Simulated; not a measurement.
The system is SnSb.

```
Sb Sn
1.0
     0.00000    3.06500    3.06500
     3.06500    0.00000    3.06500
     3.06500    3.06500    0.00000
Sb Sn
1 1
Direct
  0.50000 0.50000 0.50000
  0.00000 0.00000 0.00000
```

Measurements of this composition are mostly on another form, of space group No. 166.

Base run:

* Program: an electronic-structure code
* Functional: PBE
* Potentials or basis: all-electron LAPW, scalar-relativistic
* Cutoff: 202 eV (chosen from the basis error)
* Basis error allowed: 0.001 eV/atom
* k mesh: 8 × 8 × 8
* Occupations: gaussian, width 0.02 eV
* Spin: no spin polarisation

Its results: pressure 1.6 GPa.

Q: The run is repeated on the same cell with these changes: functional from PBE to LDA. What comes out?

A: Pressure -2.6 GPa.

LDA binds more tightly than PBE, so the same cell stands under less pressure.

Wall time of the runs with 2 atoms in the input: LDA single point, 7.8 s; PBE single point, 8.4 s. They ran on one thread of Arm Neoverse V1. This isn't a like-for-like benchmark. The hosts were shared with other jobs. The program was a development build.
